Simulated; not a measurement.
How much do the gradients of BP with Au replacing B depend on the method?

Cell: a supercell of BP (zinc blende type, F-43m) built from a computed structure from the Materials Project (it need not be an observed phase), with the ions relaxed around the defect (PBE).

Space group F-43m (No. 216); a = 13.5964 Å.

```
site  Wyckoff  site symmetry       x       y       z
  Au       4a           -43m  0.0000  0.0000  0.0000
  B2      48h            ..m  0.1685  0.9999  0.1685
  B5      16e            .3m  0.3335  0.8335  0.1665
  B9      16e            .3m  0.6665  0.6665  0.3335
 B15      24f           2.mm  0.5000  0.6665  0.5000
 P28       4d           -43m  0.2500  0.7500  0.2500
 P29      48h            ..m  0.4169  0.7500  0.4169
 P32      16e            .3m  0.5833  0.5833  0.4167
 P36      16e            .3m  0.9043  0.4043  0.5957
 P42      24g           2.mm  0.7500  0.4170  0.7500
```

One atom of each set is listed; the run and its k-mesh use a cell of 54 atoms with edges of 9.61, 9.61, 9.61 Å.

First run. Computed with an electronic-structure code: DFT, PBE, plane waves and PAW, scalar-relativistic, 420 eV cutoff, Γ-centred 3×3×3 k-points, Fermi–Dirac smearing 0.01 eV.

```tsv
site	V_zz (10²¹ V/m²)	η
Au	0.00	–
B2	-0.099	0.55
B9	-0.029	0.00
P29	0.40	0.61
P36	-0.093	0.00
P42	-0.63	0.52
```

Second run. The same atoms and settings, except that the functional is r2SCAN and the cutoff is 500 eV.

(1) What does the second run give?

Answers

(1) 

```
site    V_zz     η  change of V_zz
  Au    0.00     –            0.00
  B2  -0.097  0.58            0.00
  B9  -0.029  0.00            0.00
 P29    0.40  0.61            0.00
 P36   -0.10  0.00           -0.01
 P42   -0.68  0.34           -0.05
```

The largest change of V_zz is on P42, from -0.63 to -0.68. Where |V_zz| stays above 0.1, η moves most on P42, from 0.52 to 0.34. Other sites with |V_zz| of 0.02 or less aren't listed.

The run isn't spin-polarised, and a state with spin may lie lower. The defect repeats with the cell of 54 atoms, so it feels its images: sites between two images don't show the values beside a lone defect, and zeros or small values of η there can come from the images' arrangement. The relaxation keeps the site symmetry -43m of the start, so the impurity can't leave its site; a distortion that would localise the partly filled state isn't explored. The defect cell has no gap above 0.1 eV on its mesh, so the values can hang on the smearing and the k-mesh. Without spin–orbit coupling the gradients at and beside Au can be off by some per cent, at some sites by more.
For the first run: The cell keeps the host's lattice, where the PBE pressure is 6 GPa.
For the second run: The cell keeps the host's lattice, where the r2SCAN pressure is 5 GPa.

Of two timed runs behind this (inputs of 54 atoms), the shorter took 2.6 min of wall time and the longer 6.1 min, on one thread of Arm Neoverse V1. Launch command: `dft run input.yaml --threads 1 --pin off --max-ram 3072MiB --backend cpu --events-out ev --progress --plain --runs-dir out`. The machines were shared with other jobs. The program was a development build.
